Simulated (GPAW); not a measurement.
SnP: single point with PBE

SnP:

```xyz
2
Lattice="0.0000 2.7793 2.7793 2.7793 0.0000 2.7793 2.7793 2.7793 0.0000" Properties=species:S:1:pos:R:3 pbc="T T T"
Sn    2.7586    2.7684    2.7722
P     0.0728   -0.0239    0.0159
```

The cell comes from a database or a generator and needn't be the stable form of this composition.

The cell isn't the ideal one: atoms moved at random, drawn with an rms of 0.05 Å.

| Item | Value |
| --- | --- |
| Program | GPAW 26.7.0 |
| Task | single point |
| Functional | PBE |
| Potentials or basis | GPAW PAW data sets (gpaw-data 1.2.1) |
| Cutoff | 600 eV |
| Basis | pw |
| k mesh | 8 × 8 × 8 |
| Occupations | fermi-dirac, width 0.05 eV |
| Spin | no spin polarisation |
| Maxiter | 150 |

```yaml
Pressure: 1.4 GPa
Largest_force: 0.159 eV/Å
Band_gap_on_the_k_mesh: none (metal or under the smearing width)
```

Forces in eV/Å, atoms in the order of the input:
```
Sn   0.155 -0.019  0.033
P   -0.155  0.019 -0.033
```

Stress tensor (GPa, compression positive):
```
 2.09 -0.03  0.05
-0.03  0.96 -0.01
 0.05 -0.01  1.01
```

Levels at points of the mesh, in eV from the Fermi level:
| k point | band 7 | band 8 | band 9 | band 10 | band 11 | band 12 |
| --- | --- | --- | --- | --- | --- | --- |
| (0.00, 0.00, 0.00) | -1.78 | -1.35 | -1.32 | -1.31 | 5.42 | 5.44 |
| (0.00, 0.00, 0.50) | -8.64 | -0.95 | -0.92 | 1.08 | 1.38 | 1.42 |
| (0.00, 0.50, 0.00) | -8.61 | -0.96 | -0.90 | 1.07 | 1.35 | 1.41 |
| (0.00, 0.50, 0.50) | -6.29 | -5.08 | -3.52 | -3.51 | 2.51 | 7.77 |
| (0.50, 0.00, 0.00) | -8.63 | -0.96 | -0.91 | 1.08 | 1.37 | 1.42 |
| (0.50, 0.00, 0.50) | -6.12 | -5.23 | -3.52 | -3.49 | 2.47 | 7.79 |
| (0.50, 0.50, 0.00) | -6.13 | -5.22 | -3.51 | -3.50 | 2.47 | 7.79 |
| (0.50, 0.50, 0.50) | -8.62 | -0.96 | -0.90 | 1.07 | 1.36 | 1.42 |

Wall time 3.4 min on 1 thread of Arm Neoverse N1, on a shared host, peak memory 0.33 GiB.
